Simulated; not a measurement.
## Si with phosphorus replacing Si: gradients before and after relaxing the atoms

Start: a supercell of Si (space group Ia-3) built from a structure deposited in the COD, with all atoms left at the host's positions.

```
CELL_PARAMETERS angstrom
-3.31800 3.31800 9.95400
6.63600 -6.63600 0.00000
6.63600 6.63600 -6.63600
ATOMIC_POSITIONS crystal
P 0.13373 0.06687 0.10030
Si 0.13373 0.06687 0.60030
Si 0.46707 0.73353 0.10030
Si 0.46707 0.73353 0.60030
Si 0.80040 0.40020 0.10030
Si 0.80040 0.40020 0.60030
Si 0.16667 0.83333 0.14970
Si 0.16667 0.83333 0.64970
Si 0.50000 0.50000 0.14970
Si 0.50000 0.50000 0.64970
Si 0.83333 0.16667 0.14970
Si 0.83333 0.16667 0.64970
Si 0.26647 0.23353 0.00000
Si 0.26647 0.23353 0.50000
Si 0.59980 0.90020 0.00000
Si 0.59980 0.90020 0.50000
Si 0.93313 0.56687 0.00000
Si 0.93313 0.56687 0.50000
Si 0.09980 0.19960 0.25000
Si 0.09980 0.19960 0.75000
Si 0.43313 0.86627 0.25000
Si 0.43313 0.86627 0.75000
Si 0.76647 0.53293 0.25000
Si 0.76647 0.53293 0.75000
Si 0.53293 0.26647 0.39970
Si 0.53293 0.26647 0.89970
Si 0.86627 0.93313 0.39970
Si 0.86627 0.93313 0.89970
Si 0.19960 0.59980 0.39970
Si 0.19960 0.59980 0.89970
Si 0.16667 0.83333 0.35030
Si 0.16667 0.83333 0.85030
Si 0.50000 0.50000 0.35030
Si 0.50000 0.50000 0.85030
Si 0.83333 0.16667 0.35030
Si 0.83333 0.16667 0.85030
Si 0.40020 0.09980 0.00000
Si 0.40020 0.09980 0.50000
Si 0.73353 0.76647 0.00000
Si 0.73353 0.76647 0.50000
Si 0.06687 0.43313 0.00000
Si 0.06687 0.43313 0.50000
Si 0.23353 0.46707 0.25000
Si 0.23353 0.46707 0.75000
Si 0.56687 0.13373 0.25000
Si 0.56687 0.13373 0.75000
Si 0.90020 0.80040 0.25000
Si 0.90020 0.80040 0.75000
```

Atom numbers follow the list; atoms alike are taken as one site, whose name carries the number of the first.

Level of theory: DFT, PBE, plane waves and PAW, scalar-relativistic, 420 eV cutoff, Γ-centred 3×3×2 k-points, Fermi–Dirac smearing 0.01 eV, cell charge +1.

The largest force at the start is 0.42 eV/Å. Relaxing the ions at fixed cell moves them by 0.060 Å at most (atom 11, Si) and 0.032 Å rms.

| site | atom | moved (Å) | first shell before | first shell after | V_zz before (10²¹ V/m²) | η before |
| --- | --- | --- | --- | --- | --- | --- |
| P | 1 | 0.019 | 4 Si at 2.31–2.39 Å | 4 Si at 2.29–2.37 Å | -3.09 | 0.03 |
| Si11 | 11 | 0.060 | 4 Si at 2.31–2.39 Å | 4 Si at 2.34–2.39 Å | -1.60 | 0.43 |
| Si16 | 16 | 0.059 | 4 Si at 2.31–2.39 Å | 4 Si at 2.34–2.39 Å | -1.53 | 0.22 |
| Si17 | 17 | 0.053 | 4 Si at 2.31–2.39 Å | 4 Si at 2.35–2.40 Å | -1.47 | 0.56 |
| Si19 | 19 | 0.018 | 3 Si at 2.31–2.39 Å, 1 P at 2.39 Å | 3 Si at 2.34–2.40 Å, 1 P at 2.37 Å | 4.75 | 0.42 |
| Si28 | 28 | 0.040 | 1 P at 2.31 Å, 3 Si at 2.39 Å | 1 P at 2.29 Å, 3 Si at 2.40 Å | 3.04 | 0.03 |
| Si31 | 31 | 0.042 | 4 Si at 2.31–2.39 Å | 4 Si at 2.34–2.40 Å | -1.25 | 0.10 |
| Si37 | 37 | 0.037 | 4 Si at 2.31–2.39 Å | 4 Si at 2.34–2.39 Å | -1.13 | 0.09 |
| Si39 | 39 | 0.028 | 4 Si at 2.31–2.39 Å | 4 Si at 2.34–2.40 Å | -1.47 | 0.34 |
| Si41 | 41 | 0.025 | 4 Si at 2.31–2.39 Å | 4 Si at 2.35–2.39 Å | -1.32 | 0.18 |

Problem. What are V_zz and η after the relaxation?

Solution. 

```
site  atom  V_zz after  η after  change of V_zz
   P     1       -3.13     0.03           -0.04
Si11    11       -1.21     0.77           +0.39
Si16    16       -0.99     0.23           +0.54
Si17    17        1.02     0.87               –
Si19    19        4.47     0.33           -0.28
Si28    28        2.62     0.04           -0.42
Si31    31       -0.90     0.48           +0.35
Si37    37       -0.70     0.21           +0.43
Si39    39       -0.98     0.56           +0.49
Si41    41       -0.80     0.58           +0.52
```

The largest change of V_zz along a kept axis is on Si16, from -1.53 to -0.99. In per cent, |V_zz| changes by +1 on P, -14 to -6 on Si (all sites that start above 2). Where |V_zz| stays above 0.1 and the axes keep their order, η moves most on Si41, from 0.18 to 0.58. On Si37 V_xx and V_yy change places (or their axes turn by over 50°), so the two values of η hide a larger change. On Si17 the largest principal value lies along another axis in the second run, so the two V_zz can't be compared directly. The table leaves out 38 of the 48 sites, with |V_zz| up to 4.71; their tensors move by 0.52 at most along any direction. The statements above cover all sites. The host's own positions weren't relaxed first, so part of the change far from the defect can be the host's relaxation.

The run isn't spin-polarised, and a state with spin may lie lower. The defect repeats with the cell of 48 atoms, so it feels its images: sites between two images don't show the values beside a lone defect, and zeros or small values of η there can come from the images' arrangement. Si carries a gradient in the pure host already, so the values there aren't the defect's effect alone. A uniform background compensates the cell's charge. The defect cell has no gap above 0.1 eV on its mesh, so the values can hang on the smearing and the k-mesh.
Before: The neighbours have not yet relaxed around the defect (largest force 0.42 eV/Å), so a real crystal will differ.

Timing: of two timed runs behind this (inputs of 48 atoms), the shorter took 2.2 min of wall time and the longer 3.4 min, on one thread of Intel Xeon Platinum 8559C (Emerald Rapids). Launch command: `dft run input.yaml --threads 1 --pin off --max-ram 3072MiB --backend cpu --events-out ev --progress --plain --runs-dir out`. The machines were shared, and the program was a development build.
